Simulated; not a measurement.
# NiO2: how the settings move a single-point run

How sensitive is a single-point run of NiO2 to its settings? A reference run comes first, then one run with altered input.

Computed with an electronic-structure code (reference: DFT, PBE, PAW with the program's default frozen-core files, scalar-relativistic, unless a step's input says otherwise).

## 1. The structure to begin with

The structure is trigonal, space group R-3m (No. 166). Conventional cell: a = 2.490 Å, b = 2.490 Å, c = 18.578 Å, α = 90.00°, β = 90.00°, γ = 120.00°. Around Ni (site symmetry -3m) lie 6 O at 1.67 Å. Around O (site symmetry 3m) lie 3 Ni at 1.67 Å.

As a file:

```
CELL_PARAMETERS angstrom
1.24496 0.71878 6.19250
-1.24496 0.71878 6.19250
0.00000 -1.43755 6.19250
ATOMIC_POSITIONS crystal
Ni 0.00000 0.00000 0.00000
O 0.62121 0.62121 0.62121
O 0.37879 0.37879 0.37879
```

## 2. Baseline

input.yaml reads:

```yaml
crystal:
  lattice:
    - [1.2449558591, 0.7187756004, 6.1925042231]
    - [-1.2449558591, 0.7187756004, 6.1925042231]
    - [0.0, -1.4375512007, 6.1925042231]
  atoms:
    - { symbol: Ni, position: [0.0, 0.0, 0.0], spin: 1.5 }
    - { symbol: O, position: [0.621211, 0.621211, 0.621211] }
    - { symbol: O, position: [0.378789, 0.378789, 0.378789] }
magnetization:
  spin_polarized: true
kpoints:
  mp_grid: { grid: [10, 10, 10] }
scf:
  occupations: { method: fermi_dirac, width: 0.02 }
hamiltonian:
  xc: pbe
  pseudopotentials: { kind: paw }
output:
  forces: true
  stress: true
  eigenvalues: true
  populations: true
  write_density: true
  write_potential: true
  elf: true
  volumetric_format: npy
```

Launch:

```
dft run input.yaml --threads 2 --pin off --max-ram 6144MiB --backend cpu --events-out ev --progress --plain --runs-dir out
```

The main lines of its log:

```text
[...]
Basis set: ecut = 420 eV, 621 PW (Γ), FFT grids on a1−a2, a2, −a2+a3, exchange–correlation on 36×90×36 points (8 copies of the dense FFT grid, shifted against one another)
[...]
Magnetic group: BNS 166.97 (UNI 1327), of the structure as read, at distance tolerance 3.2e-5 Å
k-points: 116 of 1000
[...]
SCF iter   1: F=—  HF=-6965.824027 eV  |F-HF|=—  |Δ(HF+E_count)|=         —  Δρ=1.34e-1 (↑1.30e-1 ↓1.34e-1)  dr2=1.85e0  dr2_m=4.26e0  M=0.000 μB ∫|m|=0.115 μB  β_m=0.30  ethr=3.10e-3  ⟨swp⟩=7.1  Hψ=25957  notcnv=0
[...]
preconditioner: auto → none  [insulator: Δε(μ)=1.950 eV  Ē_g=17.363 eV  σ=0.020 eV  W_gap=1.00  n_scr=4 (ndim 8)  ℏωp=30.2 eV  f_vac=0.362  D(μ)=0.00/eV (n_scr^D=0)  ε∞_Penn≈4.0]
SCF iter   2: F=—  HF=-6965.627637 eV  |F-HF|=—  |Δ(HF+E_count)|=   1.96e-1  Δρ=1.05e-1 (↑7.52e-2 ↓1.05e-1)  dr2=7.71e-1  dr2_m=2.15e0  M=0.000 μB ∫|m|=0.092 μB  β_m=0.57  ethr=3.10e-3  ⟨swp⟩=3.5  Hψ=9753  notcnv=0  defer=232
[...]
SCF iter  11: F=—  HF=-6968.485171 eV  |F-HF|=—  |Δ(HF+E_count)|=  3.89e-10  Δρ=1.27e-6 (↑1.27e-6 ↓6.45e-7)  dr2=7.97e-10  dr2_m=4.86e-11  M=0.000 μB ∫|m|=0.000 μB  β_m=0.88  ethr=2.07e-11  ⟨swp⟩=2.3  Hψ=7969  notcnv=0  defer=232
SCF iter  12: F=-6968.485171 eV  HF=-6968.485171 eV  |F-HF|=5.20e-10  |Δ(HF+E_count)|=  6.18e-11  Δρ=7.52e-7 (↑7.52e-7 ↓7.33e-7)  dr2=5.21e-10  dr2_m=1.99e-13  M=0.000 μB ∫|m|=0.000 μB  ethr=2.66e-12  ⟨swp⟩=13.6  Hψ=34223  notcnv=0
[...]
SCF converged after 12 iterations
Magnetization: 0.0000 μB (15.0000 up, 15.0000 down)
[...]
Free energy (F): -6968.485171 eV
[...]
E sigma→0 (E₀):  -6968.485171 eV
Fermi energy:    7.633888 eV
[...]
  P = ⅓ Tr σ = 100.6134 GPa (1006.134 kbar)
[...]
```

It took 4.8 s on 2 threads of Intel Xeon 6975P-C (Granite Rapids), shared host; peak memory 0.46 GiB.

## 3. Changed: occupations.method methfessel_paxton, occupations.width 0.005

Changes to input.yaml since step 2:

```diff
@@ -14,3 +14,3 @@
 scf:
-  occupations: { method: fermi_dirac, width: 0.02 }
+  occupations: { method: methfessel_paxton, width: 0.005 }
 hamiltonian:
@@ -23,5 +23 @@
   populations: true
-  write_density: true
-  write_potential: true
-  elf: true
-  volumetric_format: npy
```

Launch:

```
dft run input.yaml --threads 2 --pin off --max-ram 6144MiB --backend cpu --events-out ev --progress --plain --runs-dir out
```

Log (excerpt; [...] marks lines left out):

```text
[...]
Pseudopotentials: kind: paw
Pseudopotential: Ni, paw, valence charge 18, recommended cutoff 420 eV (normal)
Pseudopotential: O, paw, valence charge 6, recommended cutoff 420 eV (normal)
Functional definition: PBE
[...]
Crystal: 3 atoms, lattice volume = 33.248 Å³
Basis set: ecut = 420 eV, 621 PW (Γ), FFT grids on a1−a3, a2−a3, a3, exchange–correlation on 36×36×90 points (8 copies of the dense FFT grid, shifted against one another)
Bands: 20, of which v1, the nominal top of the filled ones, is band 15 counted from 1 (14 counted from 0)
Symmetry: 12 space group operations
Space group: R-3m (ITA 166), of the structure as read, at distance tolerance 3.2e-5 Å
Magnetic group: BNS 166.97 (UNI 1327), of the structure as read, at distance tolerance 3.2e-5 Å
k-points: 116 of 1000
[...]
Starting moments: Σ|m| = 1.5 μB on 1 of 3 sites
[...]
SCF iter   1: F=—  HF=-6965.822582 eV  |F-HF|=—  |Δ(HF+E_count)|=         —  Δρ=1.34e-1 (↑1.30e-1 ↓1.34e-1)  dr2=1.85e0  dr2_m=4.26e0  M=0.000 μB ∫|m|=0.115 μB  β_m=0.30  ethr=3.10e-3  ⟨swp⟩=7.1  Hψ=26066  notcnv=0
[...]
iteration 8: the input's own smearing fills from here on; a Gaussian of 0.005 eV has filled iterations ahead of it
[...]
SCF iter  13: F=-6968.485171 eV  HF=-6968.485171 eV  |F-HF|=1.73e-10  |Δ(HF+E_count)|=  4.99e-10  S|Δr|=    0.00e0  Δρ=6.58e-7 (↑4.75e-7 ↓6.58e-7)  dr2=2.37e-10  dr2_m=2.82e-11  M=0.000 μB ∫|m|=0.000 μB  ethr=1.47e-12  ⟨swp⟩=3.2  Hψ=11204  notcnv=0
[...]
WARN: the starting moments were not kept: the SCF closed with an absolute magnetisation of 1.4e-6 μB, where they sum to 1.5 μB in size (1 site). That is at most 0.1 of that sum. Measured as dr2_m measures the in/out step, that magnetisation stands 1.1e-12 eV from none, at or under the [...]
SCF converged after 13 iterations
Magnetization: 0.0000 μB (15.0000 up, 15.0000 down)
Absolute magnetization: 0.0000 μB (∫|ρ↑−ρ↓|, with the PAW one-centre terms)
Spin contamination: 0.0000 ħ² per cell (⟨S²⟩ above its minimum at these occupations)
Per-site moments (μB) at R_I (Å): [(-3.0587057850025105e-7, 0.6877322300592829), (3.4831344195857153e-7, 0.6877322300592829), (3.483134419635828e-7, 0.6877322300592829)]
Free energy (F): -6968.485171 eV
[...]
E sigma→0 (E₀):  -6968.485171 eV
Fermi energy:    7.634746 eV
Step filling:    the computed levels leave a gap of 2.1596 eV = 431.9 smearing widths at the electron count; against every level under it full and every level over it empty, smearing changes F+E_penalty+E_count by +0.00e0 meV and its σ→0 estimate by +0.00e0 meV
[...]
--- Forces (eV/Å), atoms counted from 1 ---
  atom   1  Ni     0.00000000     0.00000000    -0.00000000
  atom   2  O      0.00000000    -0.00000000    -8.35056754
  atom   3  O      0.00000000     0.00000000     8.35056754
[...]
--- Stress (GPa, compression-positive) ---
      116.962454       0.000000       0.000000
        0.000000     116.962454      -0.000000
        0.000000      -0.000000      67.914391
  P = ⅓ Tr σ = 100.6131 GPa (1006.131 kbar)
--- Band table (eV; the first three rows and the last of 232) ---
  k-point 0 ↑: bands = ["-98.6866", "-59.1372", "-59.1372", "-58.8495", "-16.3372", "-12.1723", "-1.7005", "-1.7005", "-1.4660", "3.2791", "3.2791", "4.1890", "5.1541", "5.1541", "6.4331", "10.3005", "10.3005", "13.6974", "19.3265", "20.9879"]
[...]
--- Löwdin populations: 3 sites ---
  site symbol       q [e]    m [muB]
     0     Ni     16.7355    -0.0000
     1      O      6.5677     0.0000
     2      O      6.5677     0.0000
  spilling = 0.004302 (of n_electrons = 30.000000)
```

Run time: 4.3 s. Hardware: 2 threads of Intel Xeon 6975P-C (Granite Rapids), shared host; peak memory 0.47 GiB.

The changed input (smearing) leaves the energy the same to the digits printed.

## 4. Side by side

| run | ending | energy change | pressure (GPa) | gap (eV) | force (eV/Å) | cycles | time |
| --- | --- | --- | --- | --- | --- | --- | --- |
| reference | converged | 0 | 100.6 | 2.16 | 8.35 | 12 | 4.8 s |
| 1: occupations.method methfessel_paxton, occupations.width 0.005 | converged | 0.0 meV/atom (σ→0) | 100.6 | 2.16 | 8.35 | 13 | 4.3 s |

Times don't compare one to one where runs were asked for different outputs or read a saved state (see the inputs); cycles may leave out searches for a lower state.

Residual by cycle in the longest SCF loop of each run; runs are numbered as in the table. The quantity is the density residual dr2, in eV.

| cycle | reference | run 1 |
| --- | --- | --- |
| 1 | 1.85 | 1.85 |
| 2 | 0.771 | 0.772 |
| 3 | 6.18 | 6.21 |
| 4 | 0.0908 | 0.0891 |
| 5 | 0.0106 | 0.0108 |
| 6 | 3.5e-4 | 3.5e-4 |
| 8 | 3.0e-6 | 4.4e-6 |
| 9 | 3.3e-7 | 4.1e-5 |
| 10 | 6.2e-9 | 7.5e-7 |
| 11 | 8.0e-10 | 1.6e-8 |
| 12 | 5.2e-10 | 4.4e-10 |
| 13 | - | 2.4e-10 |

What this shows: The changed input (smearing) leaves the energy the same to the digits printed. The structure is not at rest: the sound run finds 101 GPa, so these are no properties of the relaxed crystal. 

These are semilocal Kohn-Sham gaps, which aren't the measured quantity. Such gaps usually fall short of the measured ones.
